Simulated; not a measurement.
# ZnSiAs2: a jump into a vacancy on the Zn sites, part 2 of 3

Aim: for ZnSiAs2, find the energy that an atom of Zn needs to jump into a neighbouring vacancy.

DFT PBE, scalar-relativistic, plane waves, PAW.

## Step 5: Relaxing the state after the jump

input.yaml

```yaml
crystal:
  lattice:
    - [-2.8341815326, -2.8341815326, 5.5226722268]
    - [-2.8341815326, -2.8341815326, -5.5226722268]
    - [5.6683630652, -5.6683630652, 0.0]
  atoms:
    - { symbol: Zn, position: [0.5, 0.5, 0.5] }
    - { symbol: Zn, position: [0.0, 1.0, 0.0] }
    - { symbol: Zn, position: [0.0, 0.5, 0.75] }
    - { symbol: Si, position: [0.0, 0.0, 0.5] }
    - { symbol: Si, position: [0.5, 0.5, 0.0] }
    - { symbol: Si, position: [0.5, 0.0, 0.75] }
    - { symbol: Si, position: [0.0, 0.5, 0.25] }
    - { symbol: As, position: [0.8814286046, 0.6314286046, 0.4935713954] }
    - { symbol: As, position: [0.3814286046, 0.1314286046, 0.9935713954] }
    - { symbol: As, position: [0.8685713954, 0.1185713954, 0.7435713954] }
    - { symbol: As, position: [0.3685713954, 0.6185713954, 0.2435713954] }
    - { symbol: As, position: [0.8814286046, 0.1314286046, 0.2564286046] }
    - { symbol: As, position: [0.3814286046, 0.6314286046, 0.7564286046] }
    - { symbol: As, position: [0.3685713954, 0.1185713954, 0.5064286046] }
    - { symbol: As, position: [0.8685713954, 0.6185713954, 0.0064286046] }
total_charge: -2
basis:
  ecutwfc: 420
kpoints:
  mp_grid: { grid: [4, 4, 4] }
hamiltonian:
  xc: pbe
scf:
  occupations: { method: gaussian, width: 0.05 }
output:
  forces: true
  stress: true
  eigenvalues: true
  write_density: true
  write_potential: true
  elf: true
  volumetric_format: npy
relax:
  adjacent_minimum: "off"
  f_tol: 0.02
  max_steps: 50
```

Command:

```sh
dft run input.yaml --threads 4 --pin off --max-ram 9216MiB --backend cpu --events-out ev --progress --plain --runs-dir out
```

Standard output:

```text
Warning: output.stress: scf.convergence.dr2_threshold = 1e-7 eV (the SCF's general default) is looser than the 1.5e-9 eV advised for a printed stress (1e-10 eV for each atom of the cell: 15). What an SCF threshold leaves in a stress goes as its square root, and in the free energy as the threshold itself, and one threshold admits the most on a small cell: of the crystals measured, under no hybrid functional and no lock of the moments, on runs that ended without the residual-converged pass, on stresses that held no estimate of that error, the worst erred by over 100 MPa in a component at 1e-7 eV an atom and by under 5 at 1e-10. Every solve of this run answers to scf.convergence.dr2_threshold, and the tensor of one is reported: a single SCF on the reported geometry and on this run's grids (its basis.xc_grid and basis.ecutrho_ratio typed), with scf.convergence.dr2_threshold at 1.5e-9 eV or tighter, prints it and tightens no other solve. Else set scf.convergence.dr2_threshold to 1.5e-9 eV or tighter. The threshold is an SCF's pass mark: one that does not reach it within its budget of iterations ends unconverged, or closes short of it on a stop that the run arms, and scf.convergence.dr2_threshold's page says what that costs each kind of run
Warning: RAYON_NUM_THREADS=4 ignored (pool sized by the plan → 4); use --threads N
Engine: dft, aarch64-unknown-linux-gnu
Pseudopotentials: kind: paw
Pseudopotential: Zn, paw, valence charge 12, recommended cutoff 420 eV (normal), Zn.paw
Pseudopotential: Si, paw, valence charge 4, recommended cutoff 420 eV (normal), Si.paw
Pseudopotential: As, paw, valence charge 15, recommended cutoff 420 eV (normal), As.paw
Functional definition: PBE
  parameter kappa = 0.804
  parameter beta = 0.06672455060314922
  exchange = pbe_x(kappa = kappa, mu = beta*pi^2/3)
  correlation = pbe_c(beta = beta)
Crystal: 15 atoms, lattice volume = 354.891 Å³
Basis set: ecut = 420 eV, 6973 PW (Γ), exchange–correlation on 96×96×108 points (8 copies of the dense FFT grid, shifted against one another)
Bands: 105, of which v1, the nominal top of the filled ones, is band 87 counted from 1 (86 counted from 0)
Symmetry: 2 space group operations
Space group: C2 (ITA 5), of the structure as read, at distance tolerance 7.1e-5 Å
k-points: 24 of 64 (time reversal used)
Non-local potential: Zn, projectors of the file, l = 0: 2, l = 1: 2, l = 2: 3, l = 3: 1
Non-local potential: Si, projectors of the file, l = 0: 2, l = 1: 2, l = 2: 2
Non-local potential: As, projectors of the file, l = 0: 2, l = 1: 2, l = 2: 3, l = 3: 1
PAW form: soft (Blöchl's): semilocal exchange-correlation on the pseudo side does not see the compensation charge
PAW one-centre angular grid: Zn, 590 points (default); XC on 64 Gauss nodes
PAW one-centre angular grid: Si, 110 points (default); XC on 64 Gauss nodes
PAW one-centre angular grid: As, 590 points (default); XC on 64 Gauss nodes
Initial density: superposition of atomic densities (neutral atoms scaled as one to the charged cell's electrons: chi_scale 0, normalization atom), corrected by the library's trained network
Initial wavefunctions: pseudopotential atomic-orbital guess
Functional: x = pbe(κ = 0.804, μ = 0.2195149727645171), c = pbe(β = 0.06672455060314922)
SCF iter   1: F=—  HF=-51338.714140 eV  |F-HF|=—  |Δ(HF+E_count)|=         —  Δρ=4.31e-2  dr2=6.97e0  ethr=1.77e-3  ⟨swp⟩=6.2  Hψ=9990  notcnv=0  defer=41
preconditioner: auto → Resta (q_TF=auto, 2.423 Å⁻¹)  ε∞=6.0  [insulator: Δε(μ)=0.630 eV  Ē_g=8.538 eV  σ=0.050 eV  W_gap=1.00  n_scr=80 (ndim 8)  ℏωp=19.1 eV  f_vac=0.043  D(μ)=0.00/eV (n_scr^D=0)  ε∞_Penn≈6.0]
SCF iter   2: F=—  HF=-51336.888165 eV  |F-HF|=—  |Δ(HF+E_count)|=    1.83e0  Δρ=1.51e-2  dr2=9.20e-1  ethr=1.77e-3  ⟨swp⟩=3.0  Hψ=4185  notcnv=0  defer=257
SCF iter   3: F=—  HF=-51336.428548 eV  |F-HF|=—  |Δ(HF+E_count)|=   4.60e-1  Δρ=1.06e-2  dr2=4.86e-1  ethr=5.29e-4  ⟨swp⟩=2.1  Hψ=4009  notcnv=0  defer=255
SCF iter   4: F=—  HF=-51336.239243 eV  |F-HF|=—  |Δ(HF+E_count)|=   1.89e-1  Δρ=3.30e-3  dr2=4.39e-2  ethr=2.79e-4  ⟨swp⟩=3.0  Hψ=3486  notcnv=0  defer=255
SCF iter   5: F=—  HF=-51336.233846 eV  |F-HF|=—  |Δ(HF+E_count)|=   5.40e-3  Δρ=1.17e-3  dr2=5.15e-3  ethr=2.52e-5  ⟨swp⟩=2.2  Hψ=4016  notcnv=0  defer=251
SCF iter   6: F=—  HF=-51336.232667 eV  |F-HF|=—  |Δ(HF+E_count)|=   1.18e-3  Δρ=3.51e-4  dr2=7.51e-4  ethr=2.96e-6  ⟨swp⟩=2.0  Hψ=4378  notcnv=0  defer=251
SCF iter   7: F=—  HF=-51336.233049 eV  |F-HF|=—  |Δ(HF+E_count)|=   3.82e-4  Δρ=2.68e-4  dr2=2.07e-4  ethr=4.32e-7  ⟨swp⟩=2.0  Hψ=4357  notcnv=0  defer=251
SCF iter   8: F=—  HF=-51336.233104 eV  |F-HF|=—  |Δ(HF+E_count)|=   5.53e-5  Δρ=1.88e-4  dr2=7.82e-5  ethr=1.19e-7  ⟨swp⟩=2.0  Hψ=4117  notcnv=0  defer=251
SCF iter   9: F=-51336.233060 eV  HF=-51336.233060 eV  |F-HF|=8.12e-7  |Δ(HF+E_count)|=   4.39e-5  Δρ=4.54e-5  dr2=4.33e-6  ethr=5.75e-9  ⟨swp⟩=15.7  Hψ=22570  notcnv=0
SCF 1 converged in 9 iterations: F = -51336.233060 eV  dr2 = 4.33e-6
relax step   1: F+E_penalty+E_count = -51336.23305968 eV  Δ(F+E_penalty+E_count) = +0.000e0 eV  max|allowed force component| = 1.084e0 eV/Å  Δτ_max = 0.0000 Å  (9 SCF iters, dr2 threshold 1.00e-5 eV, accepted)
[... 12 lines left out ...]
relax step   2: F+E_penalty+E_count = -51336.80784853 eV  Δ(F+E_penalty+E_count) = -5.748e-1 eV  max|allowed force component| = 2.667e-1 eV/Å  Δτ_max = 0.1957 Å  (7 SCF iters, dr2 threshold 7.34e-5 eV, accepted)
[... 8 lines left out ...]
relax step   3: F+E_penalty+E_count = -51336.83737347 eV  Δ(F+E_penalty+E_count) = -2.952e-2 eV  max|allowed force component| = 6.255e-2 eV/Å  Δτ_max = 0.0519 Å  (6 SCF iters, dr2 threshold 4.45e-6 eV, accepted)
[... 9 lines left out ...]
relax step   4: F+E_penalty+E_count = -51336.83952701 eV  Δ(F+E_penalty+E_count) = -2.154e-3 eV  max|allowed force component| = 4.761e-2 eV/Å  Δτ_max = 0.0379 Å  (7 SCF iters, accepted)
[... 9 lines left out ...]
relax step   5: F+E_penalty+E_count = -51336.84053850 eV  Δ(F+E_penalty+E_count) = -1.011e-3 eV  max|allowed force component| = 1.002e-2 eV/Å  Δτ_max = 0.0099 Å  (6 SCF iters, accepted)
SCF converged after 6 iterations
Free energy (F): -51336.840538 eV
Harris-Foulkes:  -51336.840539 eV  (|F-HF|=4.26e-9)
Internal energy: -51336.840538 eV  (E = F + TS)
E sigma→0 (E₀):  -51336.840538 eV
Fermi energy:    7.486215 eV
--- Per-component energies (eV) ---
  E_band       = -2136.588915
  E_kinetic    = 1392.604009
  E_local      = -22154.772641  (includes V_loc(G=0)·N_el)
  E_nonlocal   = -3424.617268
  E_hartree    = 11189.705184
  E_xc         = -1280.661480
  E_vxc        = -995.473436  (∫ρ·V_xc dr)
  E_paw        = -22209.890537  (= ΣΔE_a)
  E_vpaw       = 666.257910  (= ΣTr[D̂ρ^β])
  E_aug_tail   = -0.000976  (compensation charges beyond the density's cutoff)
  E_ewald      = -14849.206829
  E_smearing   = -0.000000  (= −TS)
  E_closure    = 0.000000  (closes the sum)
  E_deformation_potential = -24.879202  (in the stress; not in F)
  Σ components = -51336.840538   (vs F -51336.840538, Δ=0.00e0)
--- Forces (eV/Å), atoms counted from 1 ---
  atom   1  Zn    -0.00553325    -0.00100448    -0.00466554
  atom   2  Zn     0.00553325     0.00100448    -0.00466554
  atom   3  Zn     0.00000000     0.00000000     0.00443047
  atom   4  Si     0.00568380     0.00172968    -0.00889992
  atom   5  Si    -0.00568380    -0.00172968    -0.00889992
  atom   6  Si     0.00000000     0.00000000     0.00547310
  atom   7  Si     0.00000000     0.00000000     0.00364030
  atom   8  As    -0.01001556     0.00526836    -0.00030624
  atom   9  As    -0.00198720     0.00596513    -0.00101264
  atom  10  As    -0.00959982    -0.00918059     0.00196699
  atom  11  As    -0.00395596    -0.00677698     0.00614472
  atom  12  As     0.00395596     0.00677698     0.00614472
  atom  13  As     0.00959982     0.00918059     0.00196699
  atom  14  As     0.00198720    -0.00596513    -0.00101264
  atom  15  As     0.01001556    -0.00526836    -0.00030624
  max |Σ_I F_I| component: 1.39e-6 eV/Å
--- Stress (GPa, compression-positive) ---
       -2.718459       0.060110       0.000000
        0.060110      -2.646058       0.000000
        0.000000       0.000000      -3.304288
  P = ⅓ Tr σ = -2.8896 GPa (-28.896 kbar)
--- Band table (eV; the first three rows and the last of 24) ---
  k-point 0: bands = ["-28.3489", "-28.3489", "-28.3477", "-28.3469", "-28.3413", "-28.3411", "-28.3403", "-28.3396", "-28.2994", "-28.2991", "-28.2918", "-28.2915", "-28.2720", "-28.2713", "-28.2669", "-28.2662", "-28.2612", "-28.2611", "-28.2563", "-28.2562", "-28.0488", "-28.0481", "-28.0444", "-28.0443", "-28.0236", "-28.0229", "-28.0195", "-28.0195", "-27.9788", "-27.9786", "-27.9556", "-27.9555", "-27.9496", "-27.9490", "-27.9375", "-27.9374", "-27.9277", "-27.9271", "-27.9158", "-27.9158", "-5.8441", "-4.6950", "-4.6775", "-3.9482", "-3.8082", "-3.4810", "-3.4481", "-3.4269", "-1.3967", "-0.2885", "-0.2790", "-0.0528", "-0.0338", "0.0026", "0.0188", "0.0239", "0.1326", "0.1387", "0.1447", "0.1702", "0.1793", "0.1842", "0.1864", "0.1915", "0.2732", "0.3392", "0.8337", "1.9332", "2.0266", "2.9443", "2.9596", "3.1110", "3.1553", "3.3799", "3.5669", "3.7205", "4.8234", "4.8512", "5.2084", "5.3206", "5.9645", "6.1650", "6.4731", "6.5604", "6.9720", "6.9805", "7.0287", "7.9437", "8.1326", "8.1761", "8.3879", "8.8659", "9.6151", "9.8754", "9.9523", "9.9740", "10.2144", "10.5890", "10.6569", "11.1489", "11.1842", "11.5548", "11.5654", "11.6787", "12.0809"]
[... 3 lines left out ...]
--- Relaxed structure (5 steps of the walk, 5 accepted, 0 SCFs on fresh bases) ---
  F+E_penalty+E_count = -51336.84053850 eV   max|allowed force component| = 1.002e-2 eV/Å
  atoms:
    - { symbol: Zn, position: [0.48958849811025273, 0.4897815142824381, 0.48484957865080364] }
    - { symbol: Zn, position: [0.010218485717561898, 1.010411501889747, 0.015150421349196252] }
    - { symbol: Zn, position: [-0.0005958162921833599, 0.5005958162921833, 0.7499999999999999] }
    - { symbol: Si, position: [0.00884668258288522, 0.008678154430223087, 0.49877930508247903] }
    - { symbol: Si, position: [0.4913218455697768, 0.4911533174171147, 0.0012206949175209425] }
    - { symbol: Si, position: [0.4913101030906867, 0.00868989690931335, 0.7499999999999999] }
    - { symbol: Si, position: [0.008570431581822857, 0.4914295684181771, 0.24999999999999997] }
    - { symbol: As, position: [0.880951668658082, 0.6337695429075396, 0.48972815281488247] }
    - { symbol: As, position: [0.39828435865598766, 0.12369681385833331, 1.0119285323727345] }
    - { symbol: As, position: [0.8663040240449366, 0.11430062774220395, 0.7479555421966334] }
    - { symbol: As, position: [0.3740069725917457, 0.6470402698034781, 0.23355944901500314] }
    - { symbol: As, position: [0.8529597301965217, 0.12599302740825424, 0.2664405509849968] }
    - { symbol: As, position: [0.385699372257796, 0.6336959759550632, 0.7520444578033665] }
    - { symbol: As, position: [0.3763031861416667, 0.10171564134401234, 0.48807146762726555] }
    - { symbol: As, position: [0.8662304570924602, 0.6190483313419177, 0.010271847185117644] }
```

Run time: 2.5 min. Hardware: 4 threads of Arm Neoverse V2, shared host; peak memory 1.5 GiB.

Relaxation path:

| step | energy from step 1 (eV/cell) | largest force component (eV/Å) |
| --- | --- | --- |
| 1 | 0.0000 | 1.0835 |
| 2 | -0.5748 | 0.2667 |
| 3 | -0.6043 | 0.0625 |
| 4 | -0.6065 | 0.0476 |
| 5 | -0.6075 | 0.0100 |

Step 1 is the start.

Axes a, b and c in the maps are those of this run's conventional cell (a, b, c = 8.016, 11.045, 8.016 Å).

Density in a lattice plane of the grid's cell (edges 8.02 and 11.05 Å, at 0.001 of the third edge), which holds Zn and Si and As.

Values in e/Å³, 12 rows by 8 columns:
```
 0.43  0.41  3.29  0.60  0.33  0.61  8.35  0.45
 0.05  0.30 14.02  0.51  0.07  0.38  7.04  0.27
 0.02  0.06  0.22  0.10  0.02  0.07  0.17  0.05
 0.07  0.04  0.02  0.03  0.05  0.03  0.03  0.04
 0.33  0.10  0.02  0.08  0.44  0.12  0.03  0.13
 0.05  0.32  0.17  0.28 36.33  0.45  0.14  0.36
 0.33  0.61  8.35  0.45  0.43  0.41  3.29  0.60
 0.07  0.38  7.04  0.27  0.05  0.30 14.02  0.51
 0.02  0.07  0.17  0.05  0.02  0.06  0.22  0.10
 0.05  0.03  0.03  0.04  0.07  0.04  0.02  0.03
 0.44  0.12  0.03  0.13  0.33  0.10  0.02  0.08
36.33  0.45  0.14  0.36  0.05  0.32  0.17  0.28
```
Columns run along the first of these edges and rows up along the second, over one cell in 8 and 12 even steps from the bottom left corner. Atoms in the plane (fractional): Zn at (0.01, 0.00), Zn at (0.51, 0.50), Si at (0.49, 1.00), Si at (0.99, 0.50), As at (0.26, 0.86), As at (0.76, 0.36), As at (0.24, 0.38), As at (0.74, 0.88).

ELF in the same plane.

Ten even steps from '0' (0.00) to '9' (0.89):
```
013776898489877841
237843688678623873
137722564136623763
014677772015776630
000367730002455200
000012100000010000
210000001110000001
642000012221100135
444211121012211454
548656420002345784
489877841013776898
678623873237843688
136623763137722564
015776630014677772
002455200000367730
000010000000012100
110000001210000001
221100135642000012
012211454444211121
002345784548656420
```
Columns run along the first of these edges and rows up along the second, over one cell in 18 and 20 even steps from the bottom left corner. Atoms in the plane (fractional): Zn at (0.01, 0.00), Zn at (0.51, 0.50), Si at (0.49, 1.00), Si at (0.99, 0.50), As at (0.26, 0.86), As at (0.76, 0.36), As at (0.24, 0.38), As at (0.74, 0.88).

Both are smooth fields of the valence electrons: close to the nuclei they are not physical.

Outside the cores ELF peaks at 0.90 on the Si–As line, 1.0 Å from Si; 0.84 beside As, off the lines to its neighbours, 1.1 Å from As; 0.79 on the As–Zn line, 1.1 Å from As.

## Step 6: Half-way on the straight line, unrelaxed

input.yaml

```yaml
crystal:
  lattice:
    - [-2.8341815326, -2.8341815326, 5.5226722268]
    - [-2.8341815326, -2.8341815326, -5.5226722268]
    - [5.6683630652, -5.6683630652, 0.0]
  atoms:
    - { symbol: Zn, position: [0.4944963353, 0.4951886709, 0.4924247893] }
    - { symbol: Zn, position: [0.2602184992, 1.0104115029, 0.1250000013] }
    - { symbol: Zn, position: [-0.0055036601, 0.4951886518, 0.7575752093] }
    - { symbol: Si, position: [7.84065e-05, 0.008684012, 0.4993896525] }
    - { symbol: Si, position: [0.4999461178, 0.4912914637, 0.0006103475] }
    - { symbol: Si, position: [0.5000784044, 0.008684034, 0.7506103446] }
    - { symbol: Si, position: [-5.38698e-05, 0.4912914314, 0.2493896554] }
    - { symbol: As, position: [0.8833255133, 0.6337327444, 0.4938418558] }
    - { symbol: As, position: [0.3756220564, 0.1248449333, 0.9977439932] }
    - { symbol: As, position: [0.8713036118, 0.1080081312, 0.7549420279] }
    - { symbol: As, position: [0.3701186949, 0.6330443009, 0.23664381] }
    - { symbol: As, position: [0.8756220478, 0.1248449139, 0.2522560187] }
    - { symbol: As, position: [0.3833255201, 0.6337327794, 0.7561581434] }
    - { symbol: As, position: [0.3713036201, 0.1080081417, 0.4950579544] }
    - { symbol: As, position: [0.8701187021, 0.6330442886, 0.0133561965] }
total_charge: -2
basis:
  ecutwfc: 420
kpoints:
  mp_grid: { grid: [4, 4, 4] }
hamiltonian:
  xc: pbe
scf:
  occupations: { method: gaussian, width: 0.05 }
output:
  forces: true
  stress: true
  eigenvalues: true
  write_density: true
  write_potential: true
  elf: true
  volumetric_format: npy
```

Command:

```sh
dft run input.yaml --threads 4 --pin off --max-ram 9216MiB --backend cpu --events-out ev --progress --plain --runs-dir out
```


```text
Warning: RAYON_NUM_THREADS=4 ignored (pool sized by the plan → 4); use --threads N
[...]
Pseudopotentials: kind: paw
Pseudopotential: Zn, paw, valence charge 12, recommended cutoff 420 eV (normal), Zn.paw
Pseudopotential: Si, paw, valence charge 4, recommended cutoff 420 eV (normal), Si.paw
Pseudopotential: As, paw, valence charge 15, recommended cutoff 420 eV (normal), As.paw
Functional definition: PBE
[...]
Crystal: 15 atoms, lattice volume = 354.891 Å³
[...]
  atom   5  Si    -0.33234115    -0.41945157    -0.38410279
  atom   6  Si    -0.66802695     0.02016641     0.62351734
  atom   7  Si     0.21970733     0.13540423     0.26747105
  atom   8  As    -0.06929344    -0.04234074    -0.00818000
[...]
--- Stress (GPa, compression-positive) ---
       48.219582      -2.702111      -0.002730
       -2.702111      -2.078892       0.452527
       -0.002730       0.452527      -4.461855
  P = ⅓ Tr σ = 13.8929 GPa (138.929 kbar)
--- Band table (eV; the first three rows and the last of 36) ---
[...]
```

It took 74 s on 4 threads of Arm Neoverse V2, shared host; peak memory 1.5 GiB.

Density in a lattice plane of the grid's cell (edges 6.82 and 6.82 Å, at 0.492 of the third edge), which holds Zn and Si and As.

Ten even steps from ' ' (0.02 e/Å³) to '@' (34.72 e/Å³):
```
                                                
                                                
                                                
                                                
                                                
                                          ::::..
                                        --##**..
                                      ..--**--  
                      ..--::            ....    
                    ..++@@==                    
                    ..====..                    
                                                
                                                
                                                
                                                
                                                
                ::++--..                        
              ..++%%==                          
              ..----..                          
                                                
```
Columns run along the first of these edges and rows up along the second, over one cell in 24 and 20 even steps from the bottom left corner. Atoms in the plane (fractional): Zn at (0.49, 0.50), Si at (0.00, 0.01), As at (0.88, 0.63), As at (0.37, 0.11).

ELF in the same plane.

Ten even steps from ' ' (0.00) to '@' (0.89):
```
====**####****####%%%%##==..        ..--++++====
%%##**==--==++******++--..          ..--++##%%%%
@@##++::....::::::::..              ..--**%%@@@@
%%##==::                          ..--++##%%@@%%
##**++::                  ........--++**########
****++--..        ........::::::--**####++----++
**##**--        ....::::::::::::==##%%**--::..==
####++::      ....::::::......::==%%%%**::..::++
##**--..      ..::::..        ::==%%%%##++++**##
++--..      ....::::          ::==######********
::..        ..::::::        ..::--++**++++++==--
            ..::::::..  ..::::::::::::::::::....
            ..::--::::::::::::::..              
          ..::==**********++--..                
..::::::::--++**##%%%%%%%%##==..            ....
========++++**********####**==..          ..::--
******##%%####++--::--++##**==..      ..::--++**
====**@@@@%%##==::::--**##**==..      ::--**##**
----**@@@@%%##++----++####**::      ..--++****==
++--**@@@@%%########%%%%##==..      ..--++++----
```
Columns run along the first of these edges and rows up along the second, over one cell in 24 and 20 even steps from the bottom left corner. Atoms in the plane (fractional): Zn at (0.49, 0.50), Si at (0.00, 0.01), As at (0.88, 0.63), As at (0.37, 0.11).

Both are smooth fields of the valence electrons: close to the nuclei they are not physical.

Maxima of ELF outside the ion cores: 0.90 on the Si–As line, 1.0 Å from Si; 0.86 beside As, off the lines to its neighbours, 1.2 Å from As; 0.78 on the As–Zn line, 1.1 Å from As.

(Part 2 of 3 ends here.)
